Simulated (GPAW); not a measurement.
**CaSi2 in GPAW: convergence with plane-wave cutoff (eV)**

CaSi2:

```xyz
3
Lattice="4.1027 0.0000 0.0000 -2.0514 3.5530 0.0000 0.0000 0.0000 4.2112" Properties=species:S:1:pos:R:3 pbc="T T T"
Ca    0.0000    0.0000    0.0000
Si    2.0514    1.1843    2.1056
Si    0.0000    2.3687    2.1056
```

Measurements of this composition are mostly on another form, of space group No. 166.

| Item | Value |
| --- | --- |
| Program | GPAW 26.7.0 |
| Task | convergence study |
| Functional | PBE |
| Potentials or basis | GPAW PAW data sets (gpaw-data 1.2.1) |
| Cutoff | 200 eV |
| Basis | pw |
| k mesh | 6 × 6 × 5 |
| Occupations | fermi-dirac, width 0.05 eV |
| Spin | no spin polarisation |

These are the settings of the first run; the series varies plane-wave cutoff (eV), with any setting tied to it.

Hardware: 1 thread of Arm Neoverse V1, with other jobs on the host.

```csv
plane-wave cutoff (eV),"energy less the tightest run, at zero smearing (meV/atom)",pressure (GPa),SCF cycles,CPU time (s),peak memory (GiB)
200,235.40,0.25,10,4.7,0.12
250,150.70,-1.11,11,5.9,0.12
300,70.96,-0.72,11,9.1,0.13
350,26.80,0.20,11,9.2,0.13
400,9.64,0.79,11,8.7,0.14
500,2.14,1.14,11,16,0.15
600,0.82,1.18,12,18,0.16
800,0.07,1.20,12,26,0.18
1000,0.00,1.20,12,34,0.21
```

Against the tightest run, the energy stays within 1 meV/atom from 600 on; the pressure stays within 0.1 GPa from 500 on. The tightest run that finished is the yardstick and may itself not be fully converged.
